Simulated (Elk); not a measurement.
An Elk run on InTe with settings drawn from a wide range, so not all are converged; totals and levels move with the basis, and no second program has checked them. Theory: DFT, Wu-Cohen GGA, all-electron APW+lo, Dirac cores, scalar-relativistic bands (Elk 11.2.3 with local patches). Elk's input is in atomic units.

Command: `OMP_NUM_THREADS=1 elk` The run took 38 s on 1 thread of Arm Neoverse N1 (shared host), peak memory 0.09 GiB.

```
tasks
  0
  110
  115
  10
  21

xctype
  26

rgkmax
  7

gmaxvr
  10

lmaxapw
  12

lmaxo
  8

lmaxi
  3

nrmtscf
  1.5

nempty
  6

epspot
  1e-07

epsengy
  0.0001

maxscl
  100

swidth
  0.0005

stype
  3

lradstp
  4

mixtype
  3

hmaxvr
  4

tforce
  .false.

sppath
  './'

avec
  0.00000000000 5.85605106879 5.85605106879
  5.85605106879 0.00000000000 5.85605106879
  5.85605106879 5.85605106879 0.00000000000

atoms
  2
  'In.in'
  1
  0.000000000000 0.000000000000 0.000000000000   0.000 0.000 0.000
  'Te.in'
  1
  0.500000000000 0.500000000000 0.500000000000   0.000 0.000 0.000

ngridk
  6 6 6

wplot
  120 100 1
  -0.55 0.3

plot1d
  8 30
  0.0000000000 0.0000000000 0.0000000000
  0.5000000000 0.0000000000 0.5000000000
  0.6250000000 0.2500000000 0.6250000000
  0.3750000000 0.3750000000 0.7500000000
  0.0000000000 0.0000000000 0.0000000000
  0.5000000000 0.5000000000 0.5000000000
  0.5000000000 0.2500000000 0.7500000000
  0.5000000000 0.0000000000 0.5000000000
```

Muffin-tin radii in the species files: In 2.08, Te 2.08 bohr.

Structure from Materials Project entry mp-2597 (possibly hypothetical), not relaxed further. The listed cell was then made from it by scaling, straining or moving an atom.

Spin–orbit coupling is left out, though it moves levels of the heavy atoms by tenths of an eV or more.

Q: What does the run give?

A: It converged; total energy -12678.6481 Ha, charge error 0.0096 e; sphere charges In1 46.05, Te2 48.22 e; gap none; In1 core levels 1s 27729.3, 2s 4147.2, 2p1/2 3868.1, 2p3/2 3657.1, 3s 783.4, 3p1/2 670.7, 3p3/2 632.6, 3d3/2 432.9, 3d5/2 425.1, 4s 115.3 eV below the Fermi level; 15 SCF iterations.
